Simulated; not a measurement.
A plane-wave DFT run (scalar-relativistic PAW potentials unless the input names others): input and command.

```yaml
crystal:
  lattice:
    - [-7.3704166207, 6.3829680299, -6.7579082908]
    - [7.3704166206, 6.38296803, 6.7579082908]
    - [7.3704166207, -6.3829680299, -6.7579082908]
  atoms:
    - { symbol: Ti, position: [0.5, 0.0, 0.5], spin: 2.0 }
    - { symbol: Zr, position: [0.0, 0.0, 0.0] }
    - { symbol: Zr, position: [0.7477710447, 0.1239871044, 0.3761439241] }
    - { symbol: Zr, position: [0.25029175, 0.1248324071, 0.8744206353] }
    - { symbol: Zr, position: [0.5, 0.2478155453, 0.7478155453] }
    - { symbol: Zr, position: [0.0, 0.2507288609, 0.2507288609] }
    - { symbol: Zr, position: [0.7477710447, 0.3716271206, 0.6237839404] }
    - { symbol: Zr, position: [0.25029175, 0.3758711147, 0.125459343] }
    - { symbol: Zr, position: [0.5, 0.5, 0.0] }
    - { symbol: Zr, position: [0.0, 0.5, 0.5] }
    - { symbol: Zr, position: [0.74970825, 0.6241288853, 0.874540657] }
    - { symbol: Zr, position: [0.2522289553, 0.6283728794, 0.3762160596] }
    - { symbol: Zr, position: [0.5, 0.7521844547, 0.2521844547] }
    - { symbol: Zr, position: [0.74970825, 0.8751675929, 0.1255793647] }
    - { symbol: Zr, position: [0.0, 0.7492711391, 0.7492711391] }
    - { symbol: Zr, position: [0.2522289553, 0.8760128956, 0.6238560759] }
    - { symbol: S, position: [0.1901927482, 0.2087237471, 0.2323176211] }
    - { symbol: S, position: [0.6837262149, 0.1985059728, 0.7234498884] }
    - { symbol: S, position: [0.4404197581, 0.3334566604, 0.1069630977] }
    - { symbol: S, position: [0.9397014407, 0.3326381061, 0.6070633346] }
    - { symbol: S, position: [0.1915003198, 0.4600563998, 0.4825107665] }
    - { symbol: S, position: [0.6897800002, 0.4569152115, 0.9808661055] }
    - { symbol: S, position: [0.4410415835, 0.5846106653, 0.3579445572] }
    - { symbol: S, position: [0.9393354109, 0.5814502633, 0.8558264881] }
    - { symbol: S, position: [0.1915003198, 0.7089895533, 0.73144392] }
    - { symbol: S, position: [0.6897800002, 0.7089138947, 0.2328647887] }
    - { symbol: S, position: [0.445697661, 0.8412458002, 0.6044518608] }
    - { symbol: S, position: [0.9397644649, 0.8329724013, 0.1067920636] }
    - { symbol: S, position: [0.1901927482, 0.9578751271, 0.9814690011] }
    - { symbol: S, position: [0.4410415835, 0.0830970262, 0.8564309182] }
    - { symbol: S, position: [0.6837262149, 0.9602763264, 0.4852202421] }
    - { symbol: S, position: [0.9393354109, 0.0835089228, 0.3578851476] }
    - { symbol: S, position: [0.554302339, 0.1587541998, 0.3955481392] }
    - { symbol: S, position: [0.0602355351, 0.1670275987, 0.8932079364] }
    - { symbol: S, position: [0.8084996802, 0.2910104467, 0.26855608] }
    - { symbol: S, position: [0.3102199998, 0.2910861053, 0.7671352113] }
    - { symbol: S, position: [0.5589584165, 0.4153893347, 0.6420554428] }
    - { symbol: S, position: [0.0606645891, 0.4185497367, 0.1441735119] }
    - { symbol: S, position: [0.8084996802, 0.5399436002, 0.5174892335] }
    - { symbol: S, position: [0.3102199998, 0.5430847885, 0.0191338945] }
    - { symbol: S, position: [0.5595802419, 0.6665433396, 0.8930369023] }
    - { symbol: S, position: [0.0602985593, 0.6673618939, 0.3929366654] }
    - { symbol: S, position: [0.8098072518, 0.7912762529, 0.7676823789] }
    - { symbol: S, position: [0.3162737851, 0.8014940272, 0.2765501116] }
    - { symbol: S, position: [0.5589584165, 0.9169029738, 0.1435690818] }
    - { symbol: S, position: [0.8098072518, 0.0421248729, 0.0185309989] }
    - { symbol: S, position: [0.0606645891, 0.9164910772, 0.6421148524] }
    - { symbol: S, position: [0.3162737851, 0.0397236736, 0.5147797579] }
  host:
    lattice:
      - [3.6852083103, 0.0, 0.0]
      - [-1.8426041552, 3.191484015, 0.0]
      - [0.0, 0.0, 6.7579082908]
    atoms:
      - { symbol: Zr, position: [0.0, 0.0, 0.0] }
      - { symbol: S, position: [0.6666666667, 0.3333333333, 0.7856836161] }
      - { symbol: S, position: [0.3333333333, 0.6666666667, 0.2143163839] }
basis:
  ecutwfc: 420
  xc_grid: 2
kpoints:
  mp_grid: { grid: [2, 2, 2], shift: [0.5, 0.5, 0.5] }
hamiltonian:
  xc: pbe
scf:
  occupations: { method: gaussian, width: 0.01 }
  max_iter: 1
output:
  forces: true
  eigenvalues: true
magnetization:
  spin_polarized: true
relax:
  adjacent_minimum: "off"
  f_tol: 0.025
  max_steps: 45
```

```bash
dft run input.yaml --threads 4 --pin off --max-ram 6144MiB --backend cpu --events-out ev --progress --plain --runs-dir out
```

Abridged log:
```
Basis set: ecut = 420 eV, 24871 PW (Γ), exchange–correlation on 160×160×160 points (8 copies of the dense FFT grid, shifted against one another)
Bands: 241, of which v1, the nominal top of the filled ones, is band 192 counted from 1 (191 counted from 0)
Symmetry: 4 space group operations
k-points: 4 of 8
SCF iter   1: F=—  HF=-94213.306442 eV  |F-HF|=—  |Δ(HF+E_count)|=         —  Δρ=2.33e-2 (↑2.33e-2 ↓2.29e-2) dr2=8.28e1  dr2_m=8.32e-1  M=0.000 μB ∫|m|=1.475 μB  β_m=0.30  ethr=3.10e-3  ⟨swp⟩=8.6  Hψ=20024  notcnv=0
Mixer restart at iter 1: flushing history
spin=Collinear: Resta preconditioning applied to the charge; magnetization (m = ρ↑ − ρ↓) channel mixes plain (no charge-response kernel on spin).
```

Q: What should be changed?

A: The fault is too few SCF iterations (scf.max_iter: not typed → 1, the first being the value of the sound run). Setting it back cures it. The log, from which this was withheld above, says: «Error: did not converge after 1 iterations: dr2 = 8.28e1 (threshold 1.56e-5), under the density mixer `msr1`, which `scf.mixing.algorithm: auto` chose by the deck's other keys (type `scf.mixing.algorithm: msr1` to keep it); raise `scf.max_iter`, which need not help a stalled SCF, or adjust the mixing (`scf.mixing`) or, under a smearing, its width (`scf.occupations.width` …» The run stopped without converging. A reference run from the same start on usual settings converged, and the end of its own relaxation has largest force 0.013 eV/Å, gap on the mesh 1.09 eV.

The run took 22 s on 4 threads of Intel(R) Xeon(R) Platinum 8375C CPU @ 2.90GHz (Ice Lake) (shared host), peak memory 4.2 GiB.